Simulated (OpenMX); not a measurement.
# Bi in OpenMX: reference runs

How does Bi come out in PBE? The cell is run as given.

Program: OpenMX 3.8.5. These are calculated values, not measurements. Logs are shortened: lines on timing, memory, paths and dates and some standing lists are left out, and cuts for length are marked.

### 1 The cell of the first run

The cell holds a slab with vacuum, 4 atoms: a = 4.539 Å, b = 4.539 Å, c = 32.744 Å, α = 90.00°, β = 90.00°, γ = 120.00°.

### 2 Single point, PBE (the (0 0 1) slab of Bi, cut from the database cell, not relaxed)

Contents of Bi.dat:

```
System.CurrrentDirectory             ./
System.Name                          Bi
DATA.PATH                            ./DFT_DATA13
level.of.stdout                      1
level.of.fileout                     1
Species.Number                       2
<Definition.of.Atomic.Species
  Bi  Bi8.0-s3p2d2f1         Bi_PBE13
  E   H7.0-s2p1              E
Definition.of.Atomic.Species>

Atoms.Number                         6
Atoms.SpeciesAndCoordinates.Unit     FRAC
<Atoms.SpeciesAndCoordinates
    1  Bi    0.6666666667    0.3333333334    0.2290530945   7.500  7.500
    2  Bi    0.3333333333    0.6666666666    0.4096843648   7.500  7.500
    3  Bi    0.6666666667    0.3333333334    0.5903156352   7.500  7.500
    4  Bi    0.3333333333    0.6666666666    0.7709469055   7.500  7.500
    5  E     0.3333333333    0.6666666666    0.8381358132   0.000  0.000
    6  E     0.6666666667    0.3333333334    0.1618641868   0.000  0.000
Atoms.SpeciesAndCoordinates>

Atoms.UnitVectors.Unit               Ang
<Atoms.UnitVectors
     4.5390002997    0.0000000000    0.0000000000
    -2.2695001498    3.9308895674    0.0000000000
     0.0000000000    0.0000000000   32.7435000000
Atoms.UnitVectors>

scf.XcType                           GGA-PBE
scf.SpinPolarization                 off
scf.ElectronicTemperature            580.226
scf.energycutoff                     500.0
scf.maxIter                          100
scf.EigenvalueSolver                 band
scf.Kgrid                            7 7 1
scf.Mixing.Type                      rmm-diisk
scf.Init.Mixing.Weight               0.05
scf.Min.Mixing.Weight                0.001
scf.Max.Mixing.Weight                0.3
scf.Mixing.History                   25
scf.Mixing.StartPulay                8
scf.criterion                        1.0e-8
MD.Type                              nomd
```

Potentials or basis: OpenMX 2013 PBE set, Bi8.0-s3p2d2f1, grid cutoff 500 Ry.

Command:

```bash
openmx Bi.dat -nt 1 > Bi.std
```

Bi.out:

```text
Required cutoff energy (Ryd) for 3D-grids = 500.0000
      Used cutoff energy (Ryd) for 3D-grids = 521.5644, 521.5644, 501.3362
  Num. of grids of a-, b-, and c-axes = 54, 54, 441

  Num.Grid1.    54
  Num.Grid2.    54
  Num.Grid3.   441

  Cell_Volume =   3942.508712855109 (Bohr^3)
  GridVol     =      0.003065819292 (Bohr^3)
  Cell vectors (bohr) of the grid cell (gtv)
    gtv_a =  0.158841978306,  0.000000000000,  0.000000000000
    gtv_b = -0.079420989151,  0.137561188403,  0.000000000000
    gtv_c =  0.000000000000,  0.000000000000,  0.140308940832
    |gtv_a| =  0.158841978306
    |gtv_b| =  0.158841978307
    |gtv_c| =  0.140308940832

***********************************************************

***********************************************************
                  SCF history at MD= 1
***********************************************************

   SCF=   1  NormRD=  1.000000000000  Uele= -44.171348189423
   SCF=   2  NormRD=  0.967336176212  Uele= -44.312864675618
   SCF=   3  NormRD=  0.800223852687  Uele= -44.800029768594
   SCF=   4  NormRD=  0.924208371727  Uele= -45.139085984920
   SCF=   5  NormRD=  0.510978885435  Uele= -45.266033384634
   SCF=   6  NormRD=  0.431294119057  Uele= -45.406496326754
   SCF=   7  NormRD=  0.461610995726  Uele= -45.614273676297
   SCF=   8  NormRD=  0.297509617672  Uele= -45.677400311148
   SCF=   9  NormRD=  0.692554044087  Uele= -46.119636551946
   SCF=  10  NormRD=  0.116124009297  Uele= -46.273827186696
   SCF=  11  NormRD=  0.026207917193  Uele= -46.276338581240
   SCF=  12  NormRD=  0.020835063552  Uele= -46.277844177129
   SCF=  13  NormRD=  0.054308310156  Uele= -46.276528175161
   SCF=  14  NormRD=  0.002589916874  Uele= -46.276472128599
   SCF=  15  NormRD=  0.000895584059  Uele= -46.276560164611
   SCF=  16  NormRD=  0.001910342031  Uele= -46.276571213024
   SCF=  17  NormRD=  0.000043891388  Uele= -46.276537744856
   SCF=  18  NormRD=  0.000011030262  Uele= -46.276540652828
   SCF=  19  NormRD=  0.000001441517  Uele= -46.276541284291
   SCF=  20  NormRD=  0.000000679658  Uele= -46.276541133286
   SCF=  21  NormRD=  0.000000136945  Uele= -46.276541085075
   SCF=  22  NormRD=  0.000000035911  Uele= -46.276541075907

***********************************************************
        Total energy (Hartree) at MD = 1
***********************************************************

  Uele.        -46.276541075907

  Ukin.        156.889352711056
  UH0.       -1043.826752783684
  UH1.           0.012649840558
  Una.        -130.394219834100
  Unl.         -23.363151559443
  Uxc0.        -30.225719493232
  Uxc1.        -30.225719493232
  Ucore.       797.761576980016
  Uhub.          0.000000000000
  Ucs.           0.000000000000
  Uzs.           0.000000000000
  Uzo.           0.000000000000
  Uef.           0.000000000000
  UvdW           0.000000000000
  Utot.       -303.371983632062

  Note:
[... 19 lines left out ...]
  (see also PRB 72, 045121(2005) for the energy contributions)

  Chemical potential (Hartree)      -0.168306300603

***********************************************************
           Eigenvalues (Hartree) of SCF KS-eq.
***********************************************************

   Chemical Potential (Hatree) =  -0.16830630060346
   Number of States            =  60.00000000000009
   Eigenvalues
              Up-spin           Down-spin

   kloop=0
   k1=  -0.42857 k2=  -0.42857 k3=   0.00000

    1   -0.99391001275017  -0.99391001275017
    2   -0.99390998407187  -0.99390998407187
    3   -0.99343064414382  -0.99343064414382
    4   -0.99343064410399  -0.99343064410399
    5   -0.99342872696521  -0.99342872696521
    6   -0.99342869575208  -0.99342869575208
[... 30 lines left out ...]
   37    0.02750564375460   0.02750564375460
   38    0.02897515820613   0.02897515820613
[... 41 lines left out ...]
   37    0.03956630709209   0.03956630709209
   38    0.04023946035684   0.04023946035684
   [... 76 higher levels ...]

   [... 22 further k-points ...]

   kloop=24
   k1=   0.00000 k2=  -0.00000 k3=   0.00000

    1   -0.99394792662484  -0.99394792662484
    2   -0.99394777006195  -0.99394777006195
    3   -0.99367978720828  -0.99367978720828
    4   -0.99367963193760  -0.99367963193760
    5   -0.99346829291535  -0.99346829291535
    6   -0.99346829290921  -0.99346829290921
[... 30 lines left out ...]
   37   -0.03706523428337  -0.03706523428337
   38   -0.02341916833186  -0.02341916833186
   [... 76 higher levels ...]

***********************************************************
                   Mulliken populations
***********************************************************

  Total spin moment (muB)   0.000000000

                    Up spin      Down spin     Sum           Diff
      1   Bi      7.490573886  7.490573886  14.981147773   0.000000000
      2   Bi      7.499786385  7.499786385  14.999572770   0.000000000
      3   Bi      7.499786386  7.499786386  14.999572772   0.000000000
      4   Bi      7.490573887  7.490573887  14.981147773   0.000000000
      5    E      0.009639728  0.009639728   0.019279456   0.000000000
      6    E      0.009639728  0.009639728   0.019279456   0.000000000

 Sum of MulP: up   =    30.00000 down          =    30.00000
              total=    60.00000 ideal(neutral)=    60.00000

  Decomposed Mulliken populations

    1   Bi          Up spin      Down spin     Sum           Diff
            multiple
  s           0    0.992664498  0.992664498   1.985328995   0.000000000
   sum over m      0.992664498  0.992664498   1.985328995   0.000000000
  s           1    0.033661042  0.033661042   0.067322085   0.000000000
   sum over m      0.033661042  0.033661042   0.067322085   0.000000000
  s           2   -0.001342663 -0.001342663  -0.002685325   0.000000000
   sum over m     -0.001342663 -0.001342663  -0.002685325   0.000000000
   sum over m+mul  1.024982877  1.024982877   2.049965755   0.000000000
  px          0    0.458183326  0.458183326   0.916366651   0.000000000
  py          0    0.458674112  0.458674112   0.917348223   0.000000000
  pz          0    0.502962404  0.502962404   1.005924807   0.000000000
   sum over m      1.419819841  1.419819841   2.839639682   0.000000000
  px          1   -0.003788841 -0.003788841  -0.007577682   0.000000000
  py          1   -0.003794494 -0.003794494  -0.007588988   0.000000000
  pz          1    0.000979328  0.000979328   0.001958656   0.000000000
   sum over m     -0.006604006 -0.006604006  -0.013208013   0.000000000
   sum over m+mul  1.413215834  1.413215834   2.826431669   0.000000000
  d3z^2-r^2   0    0.999792734  0.999792734   1.999585467   0.000000000
  dx^2-y^2    0    0.999681658  0.999681658   1.999363315   0.000000000
  dxy         0    0.999695892  0.999695892   1.999391783   0.000000000
  dxz         0    0.999915577  0.999915577   1.999831154   0.000000000
  dyz         0    0.999915869  0.999915869   1.999831739   0.000000000
   sum over m      4.999001729  4.999001729   9.998003458   0.000000000
  d3z^2-r^2   1    0.010729978  0.010729978   0.021459957   0.000000000
  dx^2-y^2    1    0.013807893  0.013807893   0.027615785   0.000000000
  dxy         1    0.013796237  0.013796237   0.027592474   0.000000000
  dxz         1    0.003497729  0.003497729   0.006995459   0.000000000
  dyz         1    0.003498984  0.003498984   0.006997967   0.000000000
   sum over m      0.045330821  0.045330821   0.090661642   0.000000000
   sum over m+mul  5.044332550  5.044332550  10.088665101   0.000000000
  f5z^2-3r^2  0    0.001115673  0.001115673   0.002231346   0.000000000
  f5xz^2-xr^2 0   -0.000702878 -0.000702878  -0.001405757   0.000000000
  f5yz^2-yr^2 0   -0.000692919 -0.000692919  -0.001385837   0.000000000
  fzx^2-zy^2  0    0.000779165  0.000779165   0.001558329   0.000000000
  fxyz        0    0.000779379  0.000779379   0.001558759   0.000000000
  fx^3-3*xy^2 0    0.005257845  0.005257845   0.010515690   0.000000000
  f3yx^2-y^3  0    0.001506360  0.001506360   0.003012719   0.000000000
   sum over m      0.008042625  0.008042625   0.016085249   0.000000000
   sum over m+mul  0.008042625  0.008042625   0.016085249   0.000000000
[... 124 lines left out ...]
    5    E          Up spin      Down spin     Sum           Diff
            multiple
  s           0    0.006377181  0.006377181   0.012754361   0.000000000
   sum over m      0.006377181  0.006377181   0.012754361   0.000000000
  s           1    0.002644107  0.002644107   0.005288214   0.000000000
   sum over m      0.002644107  0.002644107   0.005288214   0.000000000
   sum over m+mul  0.009021288  0.009021288   0.018042575   0.000000000
  px          0    0.001526895  0.001526895   0.003053791   0.000000000
  py          0    0.001530367  0.001530367   0.003060735   0.000000000
  pz          0   -0.002438823 -0.002438823  -0.004877645   0.000000000
   sum over m      0.000618440  0.000618440   0.001236881   0.000000000
   sum over m+mul  0.000618440  0.000618440   0.001236881   0.000000000

    6    E          Up spin      Down spin     Sum           Diff
            multiple
  s           0    0.006377181  0.006377181   0.012754361   0.000000000
   sum over m      0.006377181  0.006377181   0.012754361   0.000000000
  s           1    0.002644107  0.002644107   0.005288214   0.000000000
   sum over m      0.002644107  0.002644107   0.005288214   0.000000000
   sum over m+mul  0.009021288  0.009021288   0.018042575   0.000000000
  px          0    0.001526895  0.001526895   0.003053791   0.000000000
  py          0    0.001530367  0.001530367   0.003060735   0.000000000
  pz          0   -0.002438823 -0.002438823  -0.004877645   0.000000000
   sum over m      0.000618440  0.000618440   0.001236880   0.000000000
   sum over m+mul  0.000618440  0.000618440   0.001236880   0.000000000

***********************************************************
       xyz-coordinates (Ang) and forces (Hartree/Bohr)
***********************************************************

<coordinates.forces
  6
    1    Bi     2.26950   1.31030   7.50000   0.000000013159 -0.000000027468  0.001404102508
    2    Bi     0.00000   2.62059  13.41450  -0.000000050685  0.000000074295 -0.000188302050
    3    Bi     2.26950   1.31030  19.32900   0.000000050686 -0.000000074295  0.000188301809
    4    Bi     0.00000   2.62059  25.24350  -0.000000013199  0.000000027468 -0.001404102098
    5     E     0.00000   2.62059  27.44350  -0.000000016866  0.000000009864  0.000114772045
    6     E     2.26950   1.31030   5.30000   0.000000016907 -0.000000009864 -0.000114772045
coordinates.forces>

***********************************************************
       Fractional coordinates of the final structure
***********************************************************

     1     Bi     0.66666666670000   0.33333333340000   0.22905309450000
     2     Bi     0.33333333330000   0.66666666660000   0.40968436480000
     3     Bi     0.66666666670000   0.33333333340000   0.59031563520000
     4     Bi     0.33333333330000   0.66666666660000   0.77094690550000
     5      E     0.33333333330000   0.66666666660000   0.83813581320000
     6      E     0.66666666670000   0.33333333340000   0.16186418680000
```

It took 2.2 min on 1 thread of Arm Neoverse V2, shared host; peak memory 3.2 GiB.

What came out:

```
Free energy            : -8255.2801 eV
Largest force          : 0.072 eV/Å
Band gap on the k mesh : none (metal or under the smearing width)
Work function          : 4.62 eV
```

Forces on the atoms (eV/Å):
```
Bi   0.000  0.000  0.072
Bi   0.000  0.000 -0.010
Bi   0.000  0.000  0.010
Bi   0.000  0.000 -0.072
```

Levels at points of the mesh, in eV from the Fermi level:
| k point | band 27 | band 28 | band 29 | band 30 | band 31 | band 32 |
| --- | --- | --- | --- | --- | --- | --- |
| (0.00, 0.00, 0.00) | -0.52 | -0.40 | 1.36 | 1.36 | 1.36 | 1.37 |

Caveat: spin-orbit coupling is left out, which moves the levels of the heavy elements; the basis of atomic orbitals isn't converged, which shifts pressures, moduli and gaps.
